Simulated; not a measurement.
## TiCd: what a set of calculations says

Plane-wave DFT with scalar-relativistic PAW potentials. The crystal relaxes under PBE to P4/nmm with a = 2.907 Å, c = 9.089 Å, 19.20 Å³/atom. No spin polarisation.

```cif
data_structure
_symmetry_space_group_name_H-M 'P4/nmm:1'
_symmetry_Int_Tables_number 129
_cell_length_a 2.9069
_cell_length_b 2.9069
_cell_length_c 9.0894
_cell_angle_alpha 90.000
_cell_angle_beta 90.000
_cell_angle_gamma 90.000
_cell_volume 76.81
loop_
_atom_site_label
_atom_site_type_symbol
_atom_site_symmetry_multiplicity
_atom_site_Wyckoff_symbol
_atom_site_fract_x
_atom_site_fract_y
_atom_site_fract_z
_atom_site_occupancy
Ti1 Ti 2 c 0.00000 0.50000 0.60764 1
Cd1 Cd 2 c 0.00000 0.50000 0.13537 1
```

Each line comes from a run of its own, at the level named and at that level's relaxed cell.

- Compression. r2SCAN: B0 = 89 GPa, B' = 5.1.
- Elasticity. LDA: B = 106, G = 26, E = 73 GPa, ν = 0.39 (Hill); the softest strain has 2 GPa, and in a metal so soft a constant, and with it G and E, hangs on mesh and smearing.
- Under pressure. r2SCAN: at 50 GPa the volume is 75.4 % of its rest value, relaxed within the start's symmetry (group found there: P4/nmm).

All values are for 0 K without zero-point motion.

Time and hardware: 13 of the runs behind this (inputs of 4 atoms) needed 82 s to 23 min of wall time each (median 3.6 min), on one thread of Arm Neoverse V1 or Arm Neoverse V2. Of these: PBE cell relaxation, 82 s; LDA elastic-constant run, 23 min. Each time covers all that its run computed. The hosts were shared, so the times are rough. The program was a development build.
